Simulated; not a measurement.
# Al (Aluminum): the cost of one run

Method: DFT r²SCAN, all-electron LAPW, scalar-relativistic unless said.

## Step 1: The starting structure

Symmetry: Fm-3m, No. 225, cubic system. The conventional cell has a = 3.992 Å, b = 3.992 Å, c = 3.992 Å, α = 90.00°, β = 90.00°, γ = 90.00°. Around Al (site symmetry m-3m) lie 12 Al at 2.82 Å.

As a file:

```
CELL_PARAMETERS angstrom
0.00000 1.99622 1.99622
1.99622 0.00000 1.99622
1.99622 1.99622 0.00000
ATOMIC_POSITIONS crystal
Al 0.00000 0.00000 0.00000
```

Cartesian axes are those of the input's lattice vectors. The structure goes back to a database entry.

## Step 2: Reference run, LAPW

File input.yaml:

```yaml
crystal:
  lattice:
    - [0.0, 1.99621642405, 1.99621642405]
    - [1.99621642405, 0.0, 1.99621642405]
    - [1.99621642405, 1.99621642405, 0.0]
  atoms:
    - { symbol: Al, position: [0.0, 0.0, 0.0] }
kpoints:
  mp_grid: { grid: [24, 24, 24] }
scf:
  occupations: { method: fermi_dirac, width: 0.08 }
hamiltonian:
  xc: r2scan
  pseudopotentials: { kind: all_electron, lapw: { basis_error: 0.0005 } }
phonons:
  qmesh: [4, 4, 4]
  qpath:
    path:
      - [0.0, 0.0, 0.0]
      - [0.5, 0.0, 0.5]
      - [0.625, 0.25, 0.625]
      - [0.375, 0.375, 0.75]
      - [0.0, 0.0, 0.0]
      - [0.5, 0.5, 0.5]
      - [0.5, 0.25, 0.75]
      - [0.5, 0.0, 0.5]
    npoints: 6
  temperatures: { t_min: 0, t_max: 1000, t_step: 100 }
```

Launch:

```console
> dft run input.yaml --threads 2 --pin off --max-ram 10240MiB --backend cpu --events-out ev --progress --plain --runs-dir out
```

**Question.** How long does this run take on 2 threads of Intel Xeon 6975P-C (Granite Rapids), shared host, and how much memory does it need?

About 21 min, with a peak of 4.9 GiB.
